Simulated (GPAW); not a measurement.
# NbRu (Pm-3m) in GPAW: equation of state with r2SCAN

Aim: the equation of state of NbRu with r2SCAN.

Everything below comes from runs of GPAW 26.7.0. Logs are shortened: lines on timing, memory, paths and dates and some standing lists are left out, and cuts for length are marked. The log counts tension as positive stress, the text compression.

## (1) Starting point

The structure is cubic, space group Pm-3m (No. 221). The conventional cell has a = 3.184 Å, b = 3.184 Å, c = 3.184 Å, α = 90.00°, β = 90.00°, γ = 90.00°. Ru (site symmetry m-3m) is surrounded by 8 Nb at 2.76 Å. Nb (site symmetry m-3m) has 8 Ru at 2.76 Å as nearest neighbours.

## (2) Equation of state, r2SCAN

run.py reads:

```python
from ase import Atoms
from ase.eos import EquationOfState
from ase.io import Trajectory
from ase.units import GPa
from gpaw import GPAW, PW

atoms = Atoms(['Ru', 'Nb'],
              cell=[[3.184, 0.0, 0.0],
                    [0.0, 3.184, 0.0],
                    [0.0, 0.0, 3.184]],
              scaled_positions=[[0.5, 0.5, 0.5],
                                [0.0, 0.0, 0.0]],
              pbc=True)

traj = Trajectory('eos.traj', 'w')
volumes, energies = [], []
for x in [0.94, 0.96, 0.98, 1.0, 1.02, 1.04, 1.06]:
    a = atoms.copy()
    a.set_cell(atoms.cell * x**(1 / 3), scale_atoms=True)
    calc = GPAW(mode=PW(600),
                xc='MGGA_X_R2SCAN+MGGA_C_R2SCAN',
                kpts={'size': (8, 8, 8), 'gamma': True},
                occupations={'name': 'fermi-dirac', 'width': 0.05},
                nbands=28,
                convergence={'density': 1e-05, 'energy': 1e-05},
                maxiter=150,
                txt=f'eos-{x:.2f}.txt')
    a.calc = calc
    energies.append(a.get_potential_energy(force_consistent=True))
    volumes.append(a.get_volume())
    p = -a.get_stress()[:3].mean() / GPa
    calc.write(f'eos-{x:.2f}.gpw')
    traj.write(a)
    print(f'{x:.2f} {volumes[-1]:10.4f} A^3 {energies[-1]:14.6f} eV {p:9.3f} GPa', flush=True)

v0, e0, B = EquationOfState(volumes, energies, eos='birchmurnaghan').fit()
print(f'V0 = {v0:.4f} A^3, E0 = {e0:.6f} eV, B0 = {B / GPa:.2f} GPa')
```

Potentials or basis: GPAW PAW data sets (gpaw-data 1.2.1), pw.

Started as:

```console
> OMP_NUM_THREADS=1 python run.py
```

The program printed:

```text
__  _  _
 | _ |_)|_||  |
 |__||  | ||/\| - 26.7.0

Input parameters:
  mode=PW(ecut=600.0),
  convergence={'density': 1e-05, 'energy': 1e-05},
  kpts=MonkhorstPack(size=(8, 8, 8), gamma=True),
  maxiter=150,
  nbands=28,
  occupations=Occupations(name='fermi-dirac', width=0.05),
  xc=XC(name='MGGA_X_R2SCAN+MGGA_C_R2SCAN')

Diagonalizing LCAO Hamiltonian
Converting LCAO to pw mode
   .-------.
  /|       |
 * |       |
 | |  Ru   |
 | .-------.
 |/       /
 Nb------*

Atoms  # Å, Bohr magnetons
|   | symbol |        x |        y |        z |    initial magnetic moments |
|---|--------|----------|----------|----------|-----------------------------|
| 0 |     Ru | 1.559501 | 1.559501 | 1.559501 | ( 0.0000,  0.0000,  0.0000) |
| 1 |     Nb | 0.000000 | 0.000000 | 0.000000 | ( 0.0000,  0.0000,  0.0000) |

Unit cell  # Å
| periodic |        x |        y |        z |  lengths |    angles |
|----------|----------|----------|----------|----------|-----------|
|      yes | 3.119002 | 0.000000 | 0.000000 | 3.119002 | 90.000000 |
|      yes | 0.000000 | 3.119002 | 0.000000 | 3.119002 | 90.000000 |
|      yes | 0.000000 | 0.000000 | 3.119002 | 3.119002 | 90.000000 |

Number of symmetries: 48
Symmetry operations  # r_c * U_cc + t_c -> r_c
|    | kind |            matrix            |
|----|------|------------------------------|
|  0 |  E   |  1, 0, 0,  0, 1, 0,  0, 0, 1 |
|  1 |  σ   |  1, 0, 0,  0, 1, 0,  0, 0,-1 |
|  2 |  σ   |  1, 0, 0,  0, 0, 1,  0, 1, 0 |
|  3 |  C4  |  1, 0, 0,  0, 0, 1,  0,-1, 0 |
|  4 |  C4  |  1, 0, 0,  0, 0,-1,  0, 1, 0 |
|  5 |  σ   |  1, 0, 0,  0, 0,-1,  0,-1, 0 |
|  6 |  σ   |  1, 0, 0,  0,-1, 0,  0, 0, 1 |
|  7 |  C2  |  1, 0, 0,  0,-1, 0,  0, 0,-1 |
|  8 |  σ   |  0, 1, 0,  1, 0, 0,  0, 0, 1 |
|  9 |  C2  |  0, 1, 0,  1, 0, 0,  0, 0,-1 |
| 10 |  C3  |  0, 1, 0,  0, 0, 1,  1, 0, 0 |
| 11 |  S6  |  0, 1, 0,  0, 0, 1, -1, 0, 0 |
| 12 |  S6  |  0, 1, 0,  0, 0,-1,  1, 0, 0 |
| 13 |  C3  |  0, 1, 0,  0, 0,-1, -1, 0, 0 |
| 14 |  C4  |  0, 1, 0, -1, 0, 0,  0, 0, 1 |
| 15 |  S4  |  0, 1, 0, -1, 0, 0,  0, 0,-1 |
| 16 |  C3  |  0, 0, 1,  1, 0, 0,  0, 1, 0 |
| 17 |  S6  |  0, 0, 1,  1, 0, 0,  0,-1, 0 |
| 18 |  σ   |  0, 0, 1,  0, 1, 0,  1, 0, 0 |
| 19 |  C4  |  0, 0, 1,  0, 1, 0, -1, 0, 0 |
| 20 |  C2  |  0, 0, 1,  0,-1, 0,  1, 0, 0 |
| 21 |  S4  |  0, 0, 1,  0,-1, 0, -1, 0, 0 |
| 22 |  S6  |  0, 0, 1, -1, 0, 0,  0, 1, 0 |
| 23 |  C3  |  0, 0, 1, -1, 0, 0,  0,-1, 0 |
| 24 |  S6  |  0, 0,-1,  1, 0, 0,  0, 1, 0 |
| 25 |  C3  |  0, 0,-1,  1, 0, 0,  0,-1, 0 |
| 26 |  C4  |  0, 0,-1,  0, 1, 0,  1, 0, 0 |
| 27 |  σ   |  0, 0,-1,  0, 1, 0, -1, 0, 0 |
| 28 |  S4  |  0, 0,-1,  0,-1, 0,  1, 0, 0 |
| 29 |  C2  |  0, 0,-1,  0,-1, 0, -1, 0, 0 |
| 30 |  C3  |  0, 0,-1, -1, 0, 0,  0, 1, 0 |
| 31 |  S6  |  0, 0,-1, -1, 0, 0,  0,-1, 0 |
| 32 |  C4  |  0,-1, 0,  1, 0, 0,  0, 0, 1 |
| 33 |  S4  |  0,-1, 0,  1, 0, 0,  0, 0,-1 |
| 34 |  S6  |  0,-1, 0,  0, 0, 1,  1, 0, 0 |
| 35 |  C3  |  0,-1, 0,  0, 0, 1, -1, 0, 0 |
| 36 |  C3  |  0,-1, 0,  0, 0,-1,  1, 0, 0 |
| 37 |  S6  |  0,-1, 0,  0, 0,-1, -1, 0, 0 |
| 38 |  σ   |  0,-1, 0, -1, 0, 0,  0, 0, 1 |
| 39 |  C2  |  0,-1, 0, -1, 0, 0,  0, 0,-1 |
| 40 |  σ   | -1, 0, 0,  0, 1, 0,  0, 0, 1 |
| 41 |  C2  | -1, 0, 0,  0, 1, 0,  0, 0,-1 |
| 42 |  C2  | -1, 0, 0,  0, 0, 1,  0, 1, 0 |
| 43 |  S4  | -1, 0, 0,  0, 0, 1,  0,-1, 0 |
| 44 |  S4  | -1, 0, 0,  0, 0,-1,  0, 1, 0 |
| 45 |  C2  | -1, 0, 0,  0, 0,-1,  0,-1, 0 |
| 46 |  C2  | -1, 0, 0,  0,-1, 0,  0, 0, 1 |
| 47 |  i   | -1, 0, 0,  0,-1, 0,  0, 0,-1 |

BZ-sampling:
  Number of BZ points: 512
  Number of IBZ points: 35

  Monkhorst-Pack size: [8, 8, 8]
  Monkhorst-Pack shift: [0.0625, 0.0625, 0.0625]

K-points  # in reciprocal-cell coordinates
|     |                                coordinates |     weight |
|-----|--------------------------------------------|------------|
|   0 | (  0.00000000,   0.00000000,   0.00000000) | 0.00195312 |
|   1 | (  0.12500000,   0.00000000,   0.00000000) | 0.01171875 |
|   2 | (  0.12500000,   0.12500000,   0.00000000) | 0.02343750 |
|   3 | (  0.12500000,   0.12500000,   0.12500000) | 0.01562500 |
|   4 | (  0.25000000,   0.00000000,   0.00000000) | 0.01171875 |
|   5 | (  0.25000000,   0.12500000,   0.00000000) | 0.04687500 |
|   6 | (  0.25000000,   0.12500000,   0.12500000) | 0.04687500 |
|   7 | (  0.25000000,   0.25000000,   0.00000000) | 0.02343750 |
|   8 | (  0.25000000,   0.25000000,   0.12500000) | 0.04687500 |
|   9 | (  0.25000000,   0.25000000,   0.25000000) | 0.01562500 |
| ... |                                            |            |
|  34 | (  0.50000000,   0.50000000,   0.50000000) | 0.00195312 |

Plane wave coefficients: 1064
Cutoff: 600.0 eV

Spin-components: 1 (collinear spins)
Bands:           28
Projectors:      12
Spin-degeneracy: 2
Datatype:        complex128

Parallelization:
  kpt:    1
  domain: 1
  band:   1

Density:
  Valence electrons: 29.0
  Components: 1
  Grid points: [18 18 18]
  Charge: 0.0  # |e|

Potential:
  Grid points: [18 18 18]

species:
  Ru:
    name:    Ruthenium
    Z:       44.0
    valence: 16
    core:    28
    charge:  0.0  # [|e|]
    compensation charges:
      type: gauss
      rc: 0.39  # [Å]
      lmax: 2
    cutoffs:
      filter: 2.16  # [Å]
      core: 1.30  # [Å]
    projectors
    | kind |    occ | energy [eV] | rcut [Å] |
    |------|--------|-------------|----------|
    |   4s |  2.000 |     -76.316 |    1.281 |
    |   5s |  1.000 |      -4.236 |    1.281 |
    |   4p |  6.000 |     -46.423 |    1.286 |
    |   5p |  0.000 |      -0.913 |    1.286 |
    |   4d |  7.000 |      -5.203 |    1.254 |
    |    d |        |      22.008 |    1.254 |

    Using partial waves for Ru as LCAO basis

  Nb:
    name:    Niobium
    Z:       41.0
    valence: 13
    core:    28
    charge:  0.0  # [|e|]
    compensation charges:
      type: gauss
      rc: 0.40  # [Å]
      lmax: 2
    cutoffs:
      filter: 2.35  # [Å]
      core: 1.51  # [Å]
    projectors
    | kind |    occ | energy [eV] | rcut [Å] |
    |------|--------|-------------|----------|
    |   4s |  2.000 |     -58.361 |    1.323 |
    |   5s |  1.000 |      -3.980 |    1.323 |
    |   4p |  6.000 |     -34.526 |    1.323 |
    |   5p |  0.000 |      -1.111 |    1.323 |
    |   4d |  4.000 |      -3.041 |    1.244 |
    |    d |        |      24.171 |    1.244 |

    Using partial waves for Nb as LCAO basis

Reference energy: -227151.272772  # eV

eigensolver:
  PPCG
  Converge bands: occupied
  niter=2

density mixing:
  MSR1-Mixer
  Pratt-step length: 0.05
  Maximum mixing coefficient: 0.75
  Old densities: 10
  SVD Regularization: 0.005
  Good broyden scale: 1.0
  Trust region scale: 1.0
  Backstep threshold: 4.0
  History deletion threshold: 6.0
  Fourier metric: weight=20.0, sigma=0.015

occupation numbers:
  Fermi-Dirac:
    width: 0.0500  # eV

poisson solver:
  ecut: 4800.0  # eV

xc functional:
  name: MGGA_X_R2SCAN+MGGA_C_R2SCAN with 2 nearest neighbor stencil

convergence criteria:
[... 6 lines left out ...]
|iter     | |      energy | eigst |  dens |
|---------|-|-------------|-------|-------|
|iter:   1| |  -53.156541 | +0.24 |       |
|iter:   2| |  -44.408671 | -1.61 | -1.05 |
|iter:   3| |  -44.415241 | -1.87 | -1.13 |
|iter:   4| |  -43.972476 | -2.23 | -1.15 |
|iter:   5| |  -43.685347 | -2.04 | -1.29 |
|iter:   6| |  -43.700892 | -3.39 | -1.85 |
|iter:   7| |  -43.720778 | -3.36 | -2.06 |
|iter:   8| |  -43.716273 | -3.98 | -2.21 |
|iter:   9| |  -43.717111 | -4.68 | -2.88 |
|iter:  10| |  -43.717175 | -6.15 | -3.59 |
|iter:  11| |  -43.717183c| -6.81 | -3.93 |
|iter:  12| |  -43.717182c| -7.65c| -4.61 |
|iter:  13| |  -43.717183c| -8.03c| -5.18c|

Converged in 13 steps
Energy contributions relative to reference atoms: (reference = -227151.272772)

Energy contributions:
  Kinetic:          -3.020511
  Coulomb:          -4.135594
  Zero:             -0.391278
  External:          0.000000
  Xc:              -36.155256
  Entropy:          -0.029089
  Spinorbit:         0.000000
  ----------------------------
  Free energy:     -43.731728
  Extrapolated:    -43.717183

dipole moment: (-11.434897, -11.434897, -11.434897)  # |e|*Ang

Fermi level: 13.762
Eigenvalues  # (at kpt = [0.000, 0.000, 0.000])
| band index |      eig [eV] | occ [0-2] |
|------------|---------------|-----------|
|          0 |       -61.666 |     2.000 |
|        ... |               |           |
|          6 |       -18.882 |     2.000 |
|          7 |       -18.882 |     2.000 |
|          8 |         5.552 |     2.000 |
|          9 |         7.316 |     2.000 |
|         10 |         7.316 |     2.000 |
|         11 |        11.121 |     2.000 |
[... 8 lines left out ...]
|         20 |        22.942 |     0.000 |
|         21 |        22.942 |     0.000 |
|        ... |               |           |
|         27 |        34.303 |     0.000 |

No gap
No difference between direct/indirect transitions

Stress tensor  # eV/Ang^3
|         x |         y |         z |
|-----------|-----------|-----------|
| -0.069928 |  0.000000 |  0.000000 |
|  0.000000 | -0.069928 |  0.000000 |
|  0.000000 |  0.000000 | -0.069928 |

# Writing to eos-0.94.gpw (mode='')
```

Run time: 6.6 min. Hardware: 1 thread of Arm Neoverse V2, shared host; peak memory 1.3 GiB.

Results:

| Property | Result |
| --- | --- |
| Equilibrium volume | 15.83 Å³/atom (rough: see the caveat) |
| Bulk modulus | 243 GPa (rough) |

Energy against volume, from the lowest point:
```
volume (Å³/atom)  energy (meV/atom)
          15.171              22.54
          15.494               5.68
          15.817               0.00
          16.139               4.42
          16.462              17.69
          16.785              39.35
          17.108              68.32
```

Caveat: the PAW data sets were made with another functional, which shifts forces and pressure a little.
